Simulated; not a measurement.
Ti₃AlC: how much site disorder can heat buy?

Level of theory: DFT PBE, scalar-relativistic, plane waves, PAW.

Settings: cutoff 420 eV, Γ-centred mesh 6×6×6 on the computed 20-atom cell, Gaussian smearing of 0.10 eV; no spin polarisation.

The ordered crystal (Pm-3m, 14.60 Å³/atom, no gap on the mesh), relaxed at this level:

```cif
data_structure
_symmetry_space_group_name_H-M 'P 1'
_symmetry_Int_Tables_number 1
_cell_length_a 4.1789
_cell_length_b 4.1789
_cell_length_c 4.1789
_cell_angle_alpha 90.000
_cell_angle_beta 90.000
_cell_angle_gamma 90.000
_cell_volume 72.98
loop_
_atom_site_label
_atom_site_type_symbol
_atom_site_fract_x
_atom_site_fract_y
_atom_site_fract_z
_atom_site_occupancy
Ti1 Ti 0.50000 0.50000 0.00000 1
Ti2 Ti 0.50000 0.00000 0.50000 1
Ti3 Ti 0.00000 0.50000 0.50000 1
Al1 Al 0.00000 0.00000 0.00000 1
C1 C 0.50000 0.50000 0.50000 1
```

The crystal stands on its own mesh of 8×8×8. The changed cells were relaxed on coarser meshes and computed once more on meshes like the one named, which can leave forces up to 0.25 eV/Å.

In a supercell of 20 atoms, with 4 Al and 12 Ti sites, pairs of Al and Ti were exchanged at random and each cell relaxed without symmetry:

```csv
pairs,E − E(crystal) (eV a cell),per pair (eV),gap on mesh (eV)
1,2.61,2.61,0.00
2,5.05,2.53,0.00
3,7.23,2.41,0.00
```

Question: Estimate the equilibrium share of Ti on Al sites against temperature.

Answer: For dilute pairs, mass action gives x_A x_B = exp(−ΔE/k_BT) for the shares of wrong atoms on the two sublattices. Equal numbers of wrong atoms make x on the Al sites √(12/4) exp(−ΔE/2k_BT). With ΔE = 2.61 eV from the most dilute cell: 2e-11 at 600 K, 4e-7 at 1000 K, 7e-5 at 1500 K. One per cent is reached near 2940 K, if the crystal still stands there. One draw in a small cell holds the two wrong atoms close to each other and to their images, while the law wants them far apart, so ΔE is uncertain by tenths of an eV, in stiff covalent crystals by an eV or more; vibrations are left out.

Question: Do the pairs interact, and at what temperature would the most disordered cell pay for itself?

Answer: The cost per pair goes from 2.61 to 2.41 eV, nearly additive. Choosing 3 of 4 and 3 of 12 sites gives ln Ω = 6.8, so energy and entropy balance at T = ΔE/(k_B ln Ω) = 7.23 eV / (6.8 k_B) ≈ 12400 K; a small cell undercounts Ω and short-range order lowers the energy, while the ordered crystal gains entropy from its own antisites, so this gives only the scale of a transition. It lies above the melting point of any such solid.

Cost: 6 runs of about 42 core-minutes in all (earlier runs that led there not counted), on Arm Neoverse V2 (shared hosts).